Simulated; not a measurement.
# Loss of H2O from Be2BHO4 with H2O

Level of theory: DFT PBE+D3(BJ), scalar-relativistic, plane waves, PAW.

Plane waves to 420 eV, a k mesh through Γ of 6×6×4 on the computed 11-atom cell and Gaussian smearing (0.02 eV); no spin polarisation for the host; each changed cell takes a mesh and smearing chosen by its own gap and starts from the host's moments or customary ones, or runs without spin. Cells and atoms are relaxed to the nearest stationary point that keeps the symmetry of their start (forces under 0.02 to 0.04 eV/Å, stress under 0.1 to 0.2 GPa); energies are at zero smearing, without zero-point or thermal terms.

Relaxed crystal, with 1 H2O in the cell:

```
CELL_PARAMETERS angstrom
4.42955 0.00112 -0.00175
-2.21157 3.85785 0.00310
-0.08163 -0.21061 5.29900
ATOMIC_POSITIONS crystal
Be 0.66961 0.34297 0.60754
Be 0.33032 0.66431 0.39996
B 0.00060 0.00461 0.49874
H 0.07606 0.53260 0.00922
H 0.45632 0.52922 0.01117
H 0.56534 0.13244 0.98018
O 0.32443 0.64622 0.08615
O 0.31030 0.00400 0.49402
O 0.00086 0.31400 0.50076
O 0.69180 0.69608 0.50117
O 0.67735 0.36495 0.91190
```

Cases: (1) atoms 4, 5, 7 removed.

The table gives the cost to move each H2O into the gas, before and after the rest relaxes.

| case | H2O removed | left | frozen (eV each) | relaxed (eV each) | relaxed (kJ/mol) | ΔV (%) | space group | gap (eV) |
| --- | --- | --- | --- | --- | --- | --- | --- | --- |
| 1 | 1 | Be2BHO4 | 2.86 | 0.98 | 95 | -21.0 | P1 | 5.51 |

The emptied cells are the nearest stationary points found and need not be the stable phases of those compositions.

Cost: 2 runs of about 2.5 core-minutes in all, on Intel Xeon Platinum 8488C (Sapphire Rapids) (shared hosts).